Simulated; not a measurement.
Here is a calculation.

The input input.yaml:

```yaml
crystal:
  lattice:
    - [0.0, 3.169, 3.169]
    - [3.169, 0.0, 3.169]
    - [3.169, 3.169, 0.0]
  atoms:
    - { symbol: Ir, position: [0.0, 0.0, 0.0] }
    - { symbol: Sn, position: [0.75, 0.75, 0.75] }
    - { symbol: Sn, position: [0.25, 0.25, 0.25] }
hamiltonian:
  xc: pbe
  pseudopotentials: { kind: paw }
kpoints:
  mp_grid: { grid: [7, 7, 7] }
scf:
  occupations: { method: gaussian, width: 0.024 }
output:
  forces: true
  stress: true
  eigenvalues: true
```

Potentials or basis: built-in PAW.

The run is started by

```bash
$ dft run input.yaml --threads 2 --pin off --max-ram 5632MiB --backend cpu --events-out ev --progress --plain --runs-dir out
```

Task: Predict the band gap on the k mesh.

Result: None (metal or under the smearing width).

Task: Estimate the pressure.

Result: 5.2 GPa.

Spin-orbit coupling is left out, which matters for the levels of Ir.
